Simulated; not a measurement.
Runs of the program on ThTe. It takes space group Pm-3m (No. 221, cubic). The conventional cell has a = 3.838 Å, b = 3.838 Å, c = 3.838 Å, α = 90.00°, β = 90.00°, γ = 90.00°. Th (site symmetry m-3m) has 8 Te at 3.32 Å as nearest neighbours. Te (site symmetry m-3m) is surrounded by 8 Th at 3.32 Å.

```tsv
task	spin	cell	k mesh	points for each segment of the path	gap on the mesh (eV)	pressure (GPa)
single point	off	strained by +1 %	7 × 7 × 7	-	none	(a)
single point	off	strained by +2 %	7 × 7 × 7	-	none	-0.6
relaxation of cell and atoms	off	relaxed	5 × 5 × 5	-	none	0.0
band structure	off	as given	5 × 5 × 5	14	none	1.2
band structure	SOC, no magnetisation	as given	5 × 5 × 5	14	none	1.2
```

Alike in all rows: level PBE; potentials or basis built-in PAW; cutoff (eV) 420; smearing fermi-dirac 0.05 eV.

Fill in the values left out.

(a) 0.3.

Caveats: spin-orbit coupling is left out, which moves the levels of the heavy elements (some runs); the plane-wave basis is chosen anew once the cell has moved, so the energies of steps on either side of that aren't comparable (some runs).

A k mesh can miss the band edges, and rows without SOC leave out spin-orbit coupling on Te, Th.

A gap of «none» marks a metal or a gap under the smearing width.

Wall time of the runs with 2 atoms in the input: PBE single point (2 runs), 1.5 s each; PBE band structure, 2.7 s; PBE cell relaxation, 2.8 s; PBE band structure with spin-orbit coupling, 17 s. They ran on 2 threads of Arm Neoverse V1. The times give a sense of scale, and aren't a controlled comparison. The hosts were shared, so the times are rough. The program was a development build.
